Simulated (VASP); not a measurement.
A calculation with VASP 6.6.1 of LaP (native input, structure from a POSCAR):

The input INCAR:

```
PREC = Accurate ; ENCUT = 520
EDIFF = 1E-7 ; ISMEAR = 0
SIGMA = 0.1 ; LREAL = False
LASPH = True ; NELM = 60
ALGO = Normal ; ISIF = 2
LWAVE = False ; LCHARG = True
GGA = CA ; LELF = True
LVHAR = True ; NBANDS = 15
```

Contents of KPOINTS:

```
Automatic mesh
0
Gamma
  8 8 8
```

The input POSCAR:

```
LaP
4.2603
    0.000000000000      0.707109827946      0.707109827946
    0.707109827946      0.000000000000      0.707109827946
    0.707109827946      0.707109827946      0.000000000000
La P
1 1
Direct
    0.0000000000      0.0000000000      0.0000000000
    0.5000000000      0.5000000000      0.5000000000
```

Potentials or basis: VASP PAW LDA potentials, release 64 (La, P).

The run is started by

```sh
$ cat potpaw_LDA.64/La/POTCAR potpaw_LDA.64/P/POTCAR > POTCAR
$ mpirun -np 1 vasp_std > vasp.out
```

Question: Write the same calculation in another form: ASE script, structure typed inline.

Answer: As run:

Contents of run.py:

```python
from ase import Atoms
from ase.calculators.vasp import Vasp
from ase.dft.bandgap import bandgap

atoms = Atoms(
    ['La', 'P'],
    cell=[[0.0, 3.0125, 3.0125], [3.0125, 0.0, 3.0125], [3.0125, 3.0125, 0.0]],
    scaled_positions=[[0.0, 0.0, 0.0], [0.5, 0.5, 0.5]],
    pbc=True,
)
calc = Vasp(
    directory='calc',
    xc='lda',
    pp='LDA',
    setups='recommended',
    prec='Accurate',
    encut=520,
    ediff=1e-06,
    ismear=0,
    sigma=0.1,
    lreal=False,
    lasph=True,
    nelm=60,
    algo='Normal',
    isif=2,
    lwave=False,
    lcharg=False,
    kpts=[8, 8, 8],
    gamma=True,
)
atoms.calc = calc

print('energy (eV):', atoms.get_potential_energy())
print('free energy (eV):', atoms.get_potential_energy(force_consistent=True))
print('forces (eV/A):')
print(atoms.get_forces())
print('stress (eV/A^3, Voigt):', atoms.get_stress())
print('Fermi level (eV):', calc.get_fermi_level())
gap, top, bottom = bandgap(calc)
print('band gap (eV):', gap, 'from (spin, k, band)', top, 'to', bottom)
```

Potentials or basis: VASP PAW LDA potentials, release 64 (La, P).

Command:

```sh
$ python run.py
```

Both were run:

|  | native input, structure from a POSCAR | ASE script, structure typed inline |
| --- | --- | --- |
| Pressure | -3.2 GPa | -3.2 GPa |
| Band gap on the k mesh | none (metal or under the smearing width) | none (metal or under the smearing width) |

Keys that steer only the numerical path or the files written may differ.

Timing: of two timed runs behind this (LDA single point; inputs of 2 atoms), the shorter took 17 s of wall time and the longer 19 s, on one MPI rank of Intel Xeon Platinum 8259CL (Skylake/Cascade Lake). The hosts were shared with other jobs.
